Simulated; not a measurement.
# Trial inputs on InHg

The reference input for the program (plane-wave DFT with PAW):

```yaml
crystal:
  lattice:
    - [1.7860015713, 1.031148488, 4.38933]
    - [-1.7860015713, 1.031148488, 4.38933]
    - [0.0, -2.062296976, 4.38933]
  atoms:
    - { symbol: In, position: [0.5, 0.5, 0.5] }
    - { symbol: Hg, position: [0.0, 0.0, 0.0] }
basis:
  ecutwfc: 420
kpoints:
  mp_grid: { grid: [6, 6, 6] }
hamiltonian:
  xc: pbe
scf:
  occupations: { method: gaussian, width: 0.1 }
output:
  forces: true
  stress: true
  eigenvalues: true
```

Command:

```bash
dft run input.yaml --threads 1 --pin off --max-ram 1331MiB --backend cpu --events-out ev --progress --plain --runs-dir out
```

The run converges in 6 SCF iterations on 32 irreducible k-points: pressure 4.15 GPa, no gap.

The inputs are trials, many of them unsound on purpose. Their numbers show the effect of the settings and aren't properties of the material. Each trial's input is given as a difference from the reference's; energies are extrapolated to zero smearing where there is one, and pressure is positive in compression.

Trial 1:

```diff
 kpoints:
-  mp_grid: { grid: [6, 6, 6] }
+  mp_grid: { grid: [1, 2, 6] }
 scf:
+  mixing: { ndim: 12 }
+  initial_density: { chi_scale: 0, normalization: atom }
+  max_iter: 73
```

The run converges in 7 SCF iterations on 8 irreducible k-points: energy 504 meV per atom above the reference, pressure 7.65 GPa, no gap. It warns that the mesh lowers the symmetry.

Trial 2:

```diff
 scf:
-  occupations: { method: gaussian, width: 0.1 }
+  occupations: { method: methfessel_paxton, width: "0.02 Ry" }
+  max_iter: 66
+magnetization:
+  spin_polarized: true
+  initial_magnetization: 37
```

The run converges in 14 SCF iterations on 32 irreducible k-points: energy 0.29 meV per atom above the reference, pressure 4.22 GPa, no gap, cell moment 0.00 μB. It warns that the starting moments were lost; that the state wasn't tested for a lower one.

Trial 3:

```diff
 basis:
-  ecutwfc: 420
+  ecutwfc: 410
 hamiltonian:
+  hubbard: { sites: [{ species: Hg, l: d, u_eff: 5.4 }] }
 scf:
+  self_checks: high
```

The run converges in 7 SCF iterations on 32 irreducible k-points: pressure 5.42 GPa, no gap. It warns that the cutoff lies under the recommended one, 420 eV for these potentials; that the count of filled bands differs between k-points. Under a U the state reached may not be the lowest.

Trial 4:

```diff
 basis:
-  ecutwfc: 420
+  ecutwfc: 250
 hamiltonian:
-  xc: pbe
+  xc: lda
+  dispersion: d4
 scf:
-  occupations: { method: gaussian, width: 0.1 }
+  occupations: { method: methfessel_paxton }
```

The run converges in 7 SCF iterations on 32 irreducible k-points: pressure -3.42 GPa (unreliable at so low a cutoff), no gap. It warns that the cutoff lies under the recommended one, 420 eV for these potentials; that the dispersion damping is borrowed from another functional.

Trial 5:

```diff
 hamiltonian:
+  dispersion: d3bj
 scf:
-  occupations: { method: gaussian, width: 0.1 }
+  occupations: { method: fermi_dirac, width: 0.015 }
+  max_iter: 30
+  convergence: { dr2_threshold: "1e-10 eV" }
```

The run converges in 8 SCF iterations on 32 irreducible k-points: pressure 1.43 GPa, no gap.

Trial 6:

```diff
 kpoints:
-  mp_grid: { grid: [6, 6, 6] }
+  mp_grid: { grid: [6, 7, 6] }
```

The run converges in 6 SCF iterations on 76 irreducible k-points: energy 7.19 meV per atom above the reference, pressure 4.21 GPa, no gap. It warns that the mesh lowers the symmetry.

Wall-clock times with 2 atoms in the input: LDA+D4 single point, 2.9 s; PBE+D3(BJ) single point, 4.3 s; PBE single point (4 runs), 2.4 to 15 s each; PBE+U single point, 8.8 s. They ran on one thread (processor not recorded). Each time covers all that its run computed. The program was a development build.
